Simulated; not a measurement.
**ZrMo2: reading a single point**

```
Zr Mo
1.0
     0.00000    3.84769    3.84769
     3.84769    0.00000    3.84769
     3.84769    3.84769    0.00000
Zr Mo
2 4
Direct
  0.00000 0.00000 0.00000
  0.25000 0.25000 0.25000
  0.62500 0.62500 0.62500
  0.12500 0.62500 0.62500
  0.62500 0.62500 0.12500
  0.62500 0.12500 0.62500
```

Method: PBE, no spin polarisation; PAW, plane waves to 420 eV, 8×8×8 Γ-centred mesh, fermi-dirac occupations (width 0.1 eV), atoms fixed.

- Forces: The forces vanish by the symmetry of the sites.
- Contacts: Mo–Mo at 2.72 Å: least valence density 0.38 e/Å³ and ELF 0.27 there. Zr–Mo at 3.19 Å: least valence density 0.19 e/Å³ and ELF 0.26 there. Zr–Zr at 3.33 Å: least valence density 0.13 e/Å³ and ELF 0.16 there. These are pseudo-fields; inside the PAW spheres they differ from the all-electron ones.
- At the Fermi level: It is a metal, with about 3.8 states/eV a cell as the mean within 0.25 eV of the Fermi level, mostly Mo d (57 %) and Zr d (28 %).
- Formation energy: -0.12 eV an atom against the elements' usual phases (free molecules for gases, crystals otherwise, with no correction for O₂ or N₂), so it is bound against them; other compounds may still compete. Relaxing would lower it.
- Stress: The pressure is -5.9 GPa (compression positive), so with the atoms held at these fractions the cell would first shrink.

Origin: a database entry at a rescaled volume.

Cost: the run behind this (6 atoms in its input) took 21 s of wall time on one thread (processor not recorded). The program was a development build.
